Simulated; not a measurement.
Nb3Si under strains and displacements

Method: DFT PBE, scalar-relativistic, plane waves, PAW.

Settings: cutoff 420 eV, Γ-centred mesh 10×10×10 on the computed 4-atom cell, Gaussian smearing of 0.10 eV; no spin polarisation.

Reference cell:

```
CELL_PARAMETERS angstrom
4.22000 0.00000 0.00000
0.00000 4.22000 0.00000
0.00000 0.00000 4.22000
ATOMIC_POSITIONS crystal
Nb 0.00000 0.50000 0.50000
Nb 0.50000 0.00000 0.50000
Nb 0.50000 0.50000 0.00000
Si 0.00000 0.00000 0.00000
```

Each variant moves atoms of this cell by the vectors given, if any (Å), and then applies a symmetric strain (tensor components, Cartesian axes). The reference cell isn't relaxed at this level. Energies are per atom at zero smearing, counted from the lowest variant. Pressure is positive in compression.

1. no strain; moves: Si4 (0.022, -0.038, 0.079)
2. strain (xx yy zz yz xz xy, %) 2.02 2.02 2.02 0.00 0.00 0.00
3. strain (xx yy zz yz xz xy, %) -1.55 -1.55 -1.55 0.00 0.00 0.00
4. strain (xx yy zz yz xz xy, %) 4.71 4.71 4.71 0.00 0.00 0.00
5. strain (xx yy zz yz xz xy, %) -2.91 -2.91 -2.91 0.00 0.00 0.00

| result | ΔE (meV/atom) | P (GPa) | largest force (eV/Å) |
| --- | --- | --- | --- |
| A | 103.8 | -15.34 | 0.39 |
| B | 477.5 | -26.35 | 0.00 |
| C | 30.8 | -9.72 | 0.00 |
| D | 0.0 | -3.49 | 0.00 |
| E | 234.3 | -21.24 | 0.00 |

Which variant gave which result?

A is 1, B is 4, C is 3, D is 5, E is 2. The pressure falls as the cell grows: from the smallest volume to the largest the variants are 5, 3, 1, 2, 4.

Timing: 5 timed runs behind this (PBE single point; inputs of 4 atoms) needed 8.9 s to 2.1 min of wall time each (median 12 s), on one thread (processor not recorded). Launch command: `dft run input.yaml --threads 1 --pin off --max-ram 1331MiB --backend cpu --events-out ev --progress --plain --runs-dir out`. The program was a development build.
